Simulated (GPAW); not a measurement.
# SrMn2P2 (P-3m1) in GPAW: further runs

One crystal, SrMn2P2, is run at these levels: PBE+U; tasks: single point.

Program: GPAW 26.7.0. These are calculated values, not measurements. Logs are shortened: lines on timing, memory, paths and dates and some standing lists are left out, and cuts for length are marked. The log counts tension as positive stress, the text compression.

### Step 1. The structure

The structure is trigonal, space group P-3m1 (No. 164). Conventional cell: a = 3.852 Å, b = 3.852 Å, c = 7.126 Å, α = 90.00°, β = 90.00°, γ = 120.00°. Sr (site symmetry -3m) has 6 P at 3.06 Å as nearest neighbours. Mn (site symmetry 3m) has 4 P at 2.27 to 2.32 Å as nearest neighbours. P (site symmetry 3m) has 4 Mn at 2.27 to 2.32 Å as nearest neighbours.

The cell is a database's computed one.

### Step 2. Single point, PBE+U, collinear spin, ferromagnetic start

The input, run.py:

```python
from ase import Atoms
from ase.dft.bandgap import bandgap
from ase.io import write
from ase.units import Bohr, GPa
from gpaw import GPAW, PW
from gpaw.elf import elf_from_dft_calculation

atoms = Atoms(['Sr', 'Mn', 'Mn', 'P', 'P'],
              cell=[[3.8517263772, 0.0, 0.0],
                    [-1.9258631886, 3.3356928911, 0.0],
                    [0.0, 0.0, 7.125747]],
              scaled_positions=[[0.0, 0.0, 0.0],
                                [0.3333333333, 0.6666666667, 0.612226],
                                [0.6666666667, 0.3333333333, 0.387774],
                                [0.3333333333, 0.6666666667, 0.294059],
                                [0.6666666667, 0.3333333333, 0.705941]],
              pbc=True)
atoms.set_initial_magnetic_moments([0.0, 4.0, 4.0, 0.0, 0.0])

calc = GPAW(mode=PW(600),
            xc='PBE',
            kpts={'size': (6, 6, 3), 'gamma': True},
            occupations={'name': 'fermi-dirac', 'width': 0.05},
            setups={'Mn': ':d,2.0'},
            nbands=44,
            convergence={'density': 1e-05, 'energy': 1e-05},
            maxiter=150,
            txt='gpaw.txt')
atoms.calc = calc
energy = atoms.get_potential_energy()
forces = atoms.get_forces()
stress = atoms.get_stress()
calc.write('gs.gpw')
write('result.traj', atoms)
print(f'Energy: {energy:.6f} eV')
print('Forces (eV/A):')
print(forces.round(4))
print('Stress (GPa):', (stress / GPa).round(3))
print('Moments:', calc.get_magnetic_moments().round(3))
print('Fermi level:', round(calc.get_fermi_level(), 4), 'eV')
print(f'Gap: {bandgap(calc)[0]:.4f} eV, direct: {bandgap(calc, direct=True)[0]:.4f} eV')

# fields on the real-space grid
write('density.cube', atoms, data=calc.get_pseudo_density() * Bohr**3)
write('potential.cube', atoms, data=calc.get_electrostatic_potential())
write('spin.cube', atoms, data=(calc.get_pseudo_density(spin=0) - calc.get_pseudo_density(spin=1)) * Bohr**3)
write('elf.cube', atoms, data=elf_from_dft_calculation(calc).data)
```

Potentials or basis: GPAW PAW data sets (gpaw-data 1.2.1), pw.

Started as:

```sh
> OMP_NUM_THREADS=1 python run.py
```

gpaw.txt:

```text
__  _  _
 | _ |_)|_||  |
 |__||  | ||/\| - 26.7.0

Input parameters:
  mode=PW(ecut=600.0),
  convergence={'density': 1e-05, 'energy': 1e-05},
  kpts=MonkhorstPack(size=(6, 6, 3), gamma=True),
  maxiter=150,
  nbands=44,
  occupations=Occupations(name='fermi-dirac', width=0.05),
  setups={'Mn': ':d,2.0'},
  xc=XC(name='PBE')

Diagonalizing LCAO Hamiltonian
Converting LCAO to pw mode

             P
         Mn

         P   Mn

       Sr

Atoms  # Å, Bohr magnetons
|   | symbol |         x |        y |        z |    initial magnetic moments |
|---|--------|-----------|----------|----------|-----------------------------|
| 0 |     Sr |  0.000000 | 0.000000 | 0.000000 | ( 0.0000,  0.0000,  0.0000) |
| 1 |     Mn | -0.000000 | 2.223795 | 4.362568 | ( 0.0000,  0.0000,  4.0000) |
| 2 |     Mn |  1.925863 | 1.111898 | 2.763179 | ( 0.0000,  0.0000,  4.0000) |
| 3 |      P | -0.000000 | 2.223795 | 2.095390 | ( 0.0000,  0.0000,  0.0000) |
| 4 |      P |  1.925863 | 1.111898 | 5.030357 | ( 0.0000,  0.0000,  0.0000) |

Unit cell  # Å
| periodic |         x |        y |        z |  lengths |     angles |
|----------|-----------|----------|----------|----------|------------|
|      yes |  3.851726 | 0.000000 | 0.000000 | 3.851726 |  90.000000 |
|      yes | -1.925863 | 3.335693 | 0.000000 | 3.851726 |  90.000000 |
|      yes |  0.000000 | 0.000000 | 7.125747 | 7.125747 | 120.000000 |

Number of symmetries: 12
Symmetry operations  # r_c * U_cc + t_c -> r_c
|    | kind |            matrix            |
|----|------|------------------------------|
|  0 |  σ   |  1, 1, 0,  0,-1, 0,  0, 0, 1 |
|  1 |  S6  |  1, 1, 0, -1, 0, 0,  0, 0,-1 |
|  2 |  E   |  1, 0, 0,  0, 1, 0,  0, 0, 1 |
|  3 |  C2  |  1, 0, 0, -1,-1, 0,  0, 0,-1 |
|  4 |  C2  |  0, 1, 0,  1, 0, 0,  0, 0,-1 |
|  5 |  C3  |  0, 1, 0, -1,-1, 0,  0, 0, 1 |
|  6 |  S6  |  0,-1, 0,  1, 1, 0,  0, 0,-1 |
|  7 |  σ   |  0,-1, 0, -1, 0, 0,  0, 0, 1 |
|  8 |  σ   | -1, 0, 0,  1, 1, 0,  0, 0, 1 |
|  9 |  i   | -1, 0, 0,  0,-1, 0,  0, 0,-1 |
| 10 |  C3  | -1,-1, 0,  1, 0, 0,  0, 0, 1 |
| 11 |  C2  | -1,-1, 0,  0, 1, 0,  0, 0,-1 |

BZ-sampling:
  Number of BZ points: 108
  Number of IBZ points: 17

  Monkhorst-Pack size: [6, 6, 3]
  Monkhorst-Pack shift: [0.08333333333333333, 0.08333333333333333, 0.0]

K-points  # in reciprocal-cell coordinates
|     |                                coordinates |     weight |
|-----|--------------------------------------------|------------|
|   0 | (  0.00000000,   0.00000000,   0.00000000) | 0.00925926 |
|   1 | (  0.00000000,   0.00000000,   0.33333333) | 0.01851852 |
|   2 | (  0.16666667,   0.00000000,  -0.33333333) | 0.05555556 |
|   3 | (  0.16666667,   0.00000000,   0.00000000) | 0.05555556 |
|   4 | (  0.16666667,   0.00000000,   0.33333333) | 0.05555556 |
|   5 | (  0.33333333,  -0.16666667,   0.00000000) | 0.05555556 |
|   6 | (  0.33333333,  -0.16666667,   0.33333333) | 0.11111111 |
|   7 | (  0.33333333,   0.00000000,  -0.33333333) | 0.05555556 |
|   8 | (  0.33333333,   0.00000000,   0.00000000) | 0.05555556 |
|   9 | (  0.33333333,   0.00000000,   0.33333333) | 0.05555556 |
| ... |                                            |            |
|  16 | (  0.50000000,   0.50000000,   0.33333333) | 0.05555556 |

Plane wave coefficients: 3090
Cutoff: 600.0 eV

Spin-components: 2 (collinear spins)
Bands:           44
Projectors:      27
Spin-degeneracy: 1
Datatype:        complex128

Parallelization:
  kpt:    1
  domain: 1
  band:   1

Density:
  Valence electrons: 50.0
  Components: 2
  Grid points: [24 24 42]
  Charge: 0.0  # |e|

Potential:
  Grid points: [24 24 42]

species:
  Sr:
    name:    Strontium
    Z:       38.0
    valence: 10
    core:    28
    charge:  0.0  # [|e|]
    compensation charges:
      type: gauss
      rc: 0.40  # [Å]
      lmax: 2
    cutoffs:
      filter: 2.39  # [Å]
      core: 1.85  # [Å]
    projectors
    | kind |    occ | energy [eV] | rcut [Å] |
    |------|--------|-------------|----------|
    |   4s |  2.000 |     -40.883 |    1.291 |
    |   5s |  2.000 |      -3.525 |    1.291 |
    |   4p |  6.000 |     -22.826 |    1.291 |
    |    p |        |       4.386 |    1.291 |
    |    d |        |       0.000 |    1.254 |

    Using partial waves for Sr as LCAO basis

  Mn:
    name:    Manganese
    Z:       25.0
    valence: 15
    core:    10
    charge:  0.0  # [|e|]
    Hubbard: {U: 2.0,  # eV
              l: 2,
              scale: True}
    compensation charges:
      type: gauss
      rc: 0.38  # [Å]
      lmax: 2
    cutoffs:
      filter: 2.14  # [Å]
      core: 0.86  # [Å]
    projectors
    | kind |    occ | energy [eV] | rcut [Å] |
    |------|--------|-------------|----------|
    |   3s |  2.000 |     -85.859 |    1.275 |
    |   4s |  2.000 |      -5.106 |    1.275 |
    |   3p |  6.000 |     -54.597 |    1.281 |
    |   4p |  0.000 |      -1.371 |    1.281 |
    |   3d |  5.000 |      -6.771 |    1.138 |
    |    d |        |      20.441 |    1.138 |

    Using partial waves for Mn as LCAO basis

  P:
    name:    Phosphorus
    Z:       15.0
    valence: 5
    core:    10
    charge:  0.0  # [|e|]
    compensation charges:
      type: gauss
      rc: 0.30  # [Å]
      lmax: 2
    cutoffs:
      filter: 1.69  # [Å]
      core: 1.81  # [Å]
    projectors
    | kind |    occ | energy [eV] | rcut [Å] |
    |------|--------|-------------|----------|
    |   3s |  2.000 |     -13.968 |    0.953 |
    |   3p |  3.000 |      -5.506 |    0.953 |
    |    s |        |      13.244 |    0.953 |
    |    p |        |      21.705 |    0.953 |
    |    d |        |       0.000 |    0.953 |

    Using partial waves for P as LCAO basis

Reference energy: -168130.773471  # eV

eigensolver:
  PPCG
  Converge bands: occupied
  niter=2

density mixing:
  MSR1-Mixer
  Pratt-step length: 0.05
  Maximum mixing coefficient: 0.75
  Old densities: 10
  SVD Regularization: 0.005
  Good broyden scale: 1.0
  Trust region scale: 1.0
  Backstep threshold: 4.0
  History deletion threshold: 6.0
  Fourier metric: weight=20.0, sigma=0.015

occupation numbers:
  Fermi-Dirac:
    width: 0.0500  # eV

poisson solver:
  ecut: 4800.0  # eV

xc functional:
  name: PBE with 2 nearest neighbor stencil

convergence criteria:
- Maximum integral of absolute [dens]ity change: 1e-05 electrons / valence electron
- Maximum [total energy] change in last 3 cyles: 1e-05 eV / valence electron
- Maximum integral of absolute [eigenst]ate change: 4e-08 eV^2 / valence electron
maximum number of iterations: 150

SCF iterations
|iter     | |      energy | eigst |  dens |  magmom |
|---------|-|-------------|-------|-------|---------|
|iter:   1| |  -31.473729 | +0.47 |       |  +8.0255|
|iter:   2| |  -31.627379 | -1.09 | -1.15 |  +8.0044|
|iter:   3| |  -31.509293 | -2.11 | -1.22 |  +7.8910|
|iter:   4| |  -31.530367 | -2.35 | -1.32 |  +7.6519|
|iter:   5| |  -31.616502 | -2.70 | -1.52 |  +7.2483|
|iter:   6| |  -31.646281 | -3.42 | -1.90 |  +7.0199|
|iter:   7| |  -31.673204 | -2.90 | -2.10 |  +6.6641|
|iter:   8| |  -31.686561 | -3.55 | -2.32 |  +6.4896|
|iter:   9| |  -31.696046 | -3.17 | -2.40 |  +6.2246|
|iter:  10| |  -31.698660 | -3.85 | -2.41 |  +6.1533|
|iter:  11| |  -31.698862 | -4.73 | -2.83 |  +6.1607|
|iter:  12| |  -31.699389 | -5.00 | -3.27 |  +6.1144|
|iter:  13| |  -31.699203 | -5.58 | -3.62 |  +6.1315|
|iter:  14| |  -31.699291c| -6.35 | -3.85 |  +6.1211|
|iter:  15| |  -31.699264c| -6.94 | -4.33 |  +6.1227|
|iter:  16| |  -31.699272c| -7.64c| -4.73 |  +6.1216|
|iter:  17| |  -31.699273c| -8.15c| -5.39c|  +6.1216|

Converged in 17 steps
Energy contributions relative to reference atoms: (reference = -168130.773471)

Energy contributions:
  Kinetic:          47.185229
  Coulomb:         -37.450237
  Zero:             -0.024996
  External:          0.000000
  Xc:              -41.395425
  Entropy:          -0.027689
  Spinorbit:         0.000000
  ----------------------------
  Free energy:     -31.713117
  Extrapolated:    -31.699273

dipole moment: (-7.554545, -13.084856, -27.952026)  # |e|*Ang

Total magnetic moment: (0.000000, 0.000000, 6.121552)

Local magnetic moments
|        x |        y |         z |
|----------|----------|-----------|
| 0.000000 | 0.000000 |  0.011246 |  # Sr   0
| 0.000000 | 0.000000 |  3.026977 |  # Mn   1
| 0.000000 | 0.000000 |  3.026977 |  # Mn   2
| 0.000000 | 0.000000 | -0.113378 |  # P    3
| 0.000000 | 0.000000 | -0.113378 |  # P    4

Fermi level: 7.575
Eigenvalues  # (at kpt = [0.000, 0.000, 0.000])
| band index |      eig [eV] | occ [0-1] |      eig [eV] | occ [0-1] |
|------------|---------------|-----------|---------------|-----------|
|          0 |       -72.968 |     1.000 |       -69.618 |     1.000 |
|        ... |               |           |               |           |
|         16 |         2.776 |     1.000 |         4.784 |     1.000 |
|         17 |         2.989 |     1.000 |         4.784 |     1.000 |
|         18 |         2.989 |     1.000 |         4.897 |     1.000 |
|         19 |         3.060 |     1.000 |         4.898 |     1.000 |
|         20 |         4.693 |     1.000 |         7.497 |     0.824 |
|         21 |         4.693 |     1.000 |         7.498 |     0.824 |
|         22 |         5.120 |     1.000 |         8.605 |     0.000 |
|         23 |         5.543 |     1.000 |         9.254 |     0.000 |
|         24 |         5.543 |     1.000 |         9.255 |     0.000 |
|         25 |         8.394 |     0.000 |         9.862 |     0.000 |
|         26 |         8.394 |     0.000 |        10.726 |     0.000 |
|         27 |         8.834 |     0.000 |        10.727 |     0.000 |
|         28 |         9.388 |     0.000 |        11.004 |     0.000 |
|         29 |         9.771 |     0.000 |        11.309 |     0.000 |
|         30 |         9.771 |     0.000 |        11.538 |     0.000 |
|        ... |               |           |               |           |
|         43 |        17.292 |     0.000 |        17.615 |     0.000 |

No gap
No difference between direct/indirect transitions

Forces  # eV/Ang
|        x |       y |        z |
|----------|---------|----------|
|  0.00000 | 0.00000 |  0.00000 |  # Sr   0
|  0.00000 | 0.00000 |  0.43534 |  # Mn   1
|  0.00000 | 0.00000 | -0.43534 |  # Mn   2
| -0.00000 | 0.00000 | -1.21276 |  # P    3
|  0.00000 | 0.00000 |  1.21276 |  # P    4

Stress tensor  # eV/Ang^3
|         x |         y |         z |
|-----------|-----------|-----------|
| -0.054631 |  0.000000 |  0.000000 |
|  0.000000 | -0.054631 |  0.000000 |
|  0.000000 |  0.000000 | -0.053673 |

# Writing to gs.gpw (mode='')
```

Run time: 2.3 min. Hardware: 1 thread of Arm Neoverse V2, shared host; peak memory 0.28 GiB.

What came out:

```yaml
Free_energy: -31.7131 eV
Pressure: 8.7 GPa
Largest_force: 1.213 eV/Å
Band_gap_on_the_k_mesh: none (metal or under the smearing width)
Net_moment: 6.12 μB per cell
Site_moments: Sr +0.01; Mn +3.03; P -0.11 μB
```

Forces on the atoms (eV/Å):
```
Sr   0.000  0.000  0.000
Mn   0.000  0.000  0.435
Mn   0.000  0.000 -0.435
P    0.000  0.000 -1.213
P    0.000  0.000  1.213
```

Stress tensor (GPa, compression positive):
```
8.75 0.00 0.00
0.00 8.75 0.00
0.00 0.00 8.60
```

Levels at points of the mesh, in eV from the Fermi level:
Spin up:
```tsv
k point	band 25	band 26	band 27	band 28	band 29	band 30	band 31	band 32
(0.00, 0.00, 0.00)	-2.03	0.82	0.82	1.26	1.81	2.20	2.20	3.42
(0.50, 0.50, 0.00)	-2.27	-1.78	-1.44	-1.17	-0.83	0.86	2.55	4.40
```
Spin down:
```
           k point  band 20  band 21  band 22  band 23  band 24  band 25
(0.00, 0.00, 0.00)    -2.68    -0.08    -0.08     1.03     1.68     1.68
(0.50, 0.50, 0.00)    -2.43    -0.83    -0.26     0.19     1.14     1.28
```

Caveat: only a ferromagnetic start was run, and an antiferromagnetic order may lie lower in energy; the U is typed as a test and isn't derived for this compound; forces of over 1 eV/Å show positions far from the minimum, so gaps and moduli don't describe the material at rest. The state reached can hang on the start; a lower one may exist.

### Step 3. Single point, PBE+U, collinear spin, ferromagnetic start

The input, run.py:

```python
from ase.dft.bandgap import bandgap
from ase.io import read, write
from ase.units import GPa
from gpaw import GPAW, PW

atoms = read('SrMn2P2.xyz')
atoms.set_initial_magnetic_moments([0.0, 4.0, 4.0, 0.0, 0.0])

calc = GPAW(mode=PW(600),
            xc='PBE',
            kpts={'size': (6, 6, 3), 'gamma': True},
            occupations={'name': 'fermi-dirac', 'width': 0.05},
            setups={'Mn': ':d,4.0'},
            nbands=44,
            convergence={'density': 1e-05, 'energy': 1e-05},
            maxiter=150,
            txt='gpaw.txt')
atoms.calc = calc
energy = atoms.get_potential_energy()
forces = atoms.get_forces()
stress = atoms.get_stress()
calc.write('gs.gpw')
write('result.traj', atoms)
print(f'Energy: {energy:.6f} eV')
print('Forces (eV/A):')
print(forces.round(4))
print('Stress (GPa):', (stress / GPa).round(3))
print('Moments:', calc.get_magnetic_moments().round(3))
print('Fermi level:', round(calc.get_fermi_level(), 4), 'eV')
print(f'Gap: {bandgap(calc)[0]:.4f} eV, direct: {bandgap(calc, direct=True)[0]:.4f} eV')
```

The input, SrMn2P2.xyz:

```xyz
5
Lattice="3.8517263772 0.0000000000 0.0000000000 -1.9258631886 3.3356928911 0.0000000000 0.0000000000 0.0000000000 7.1257470000" Properties=species:S:1:pos:R:3 pbc="T T T"
Sr     0.0000000000      0.0000000000      0.0000000000
Mn    -0.0000000002      2.2237952608      4.3625675828
Mn     1.9258631888      1.1118976303      2.7631794172
P     -0.0000000002      2.2237952608      2.0953900371
P      1.9258631888      1.1118976303      5.0303569629
```

Potentials or basis: GPAW PAW data sets (gpaw-data 1.2.1), pw.

Started as:

```sh
> OMP_NUM_THREADS=1 python run.py
```

Wall time 1.7 min (1 thread of Arm Neoverse V2, shared host); peak memory 0.28 GiB.

The run converged. Its results:

```yaml
Free_energy: -30.1425 eV
Pressure: 23.9 GPa
Largest_force: 3.338 eV/Å
Band_gap_on_the_k_mesh: none (metal or under the smearing width)
Net_moment: 8.79 μB per cell
Site_moments: Sr +0.04; Mn +4.06; P -0.06 μB
```

Forces on the atoms (eV/Å):
```
Sr   0.000  0.000  0.000
Mn   0.000  0.000  1.553
Mn   0.000  0.000 -1.553
P    0.000  0.000 -3.338
P    0.000  0.000  3.338
```

Stress tensor (GPa, compression positive):
```
23.69  0.00  0.00
 0.00 23.69  0.00
 0.00  0.00 24.37
```

Levels at points of the mesh, in eV from the Fermi level:
Spin up:
| k point | band 25 | band 26 | band 27 | band 28 | band 29 | band 30 | band 31 | band 32 | band 33 | band 34 |
| --- | --- | --- | --- | --- | --- | --- | --- | --- | --- | --- |
| (0.00, 0.00, 0.00) | -4.41 | -0.05 | -0.05 | 0.88 | 1.01 | 1.37 | 1.37 | 3.00 | 3.38 | 3.54 |
| (0.50, 0.50, 0.00) | -4.26 | -2.89 | -2.41 | -2.24 | -1.90 | -0.27 | 1.75 | 3.85 | 3.86 | 4.84 |
Spin down:
| k point | band 19 | band 20 | band 21 | band 22 | band 23 | band 24 |
| --- | --- | --- | --- | --- | --- | --- |
| (0.00, 0.00, 0.00) | -2.73 | -2.73 | 0.92 | 0.92 | 0.97 | 2.45 |
| (0.50, 0.50, 0.00) | -2.73 | -2.65 | -0.91 | 0.80 | 0.82 | 1.41 |

Caveat: only a ferromagnetic start was run, and an antiferromagnetic order may lie lower in energy; the U is typed as a test and isn't derived for this compound; forces of over 1 eV/Å show positions far from the minimum, so gaps and moduli don't describe the material at rest.

### Step 4. Comparison with measurements

Step 2. The gap isn't set beside the measured one, since this odd mesh misses points on the zone boundary.

Step 3. The gap isn't set beside the measured one, since this odd mesh misses points on the zone boundary.
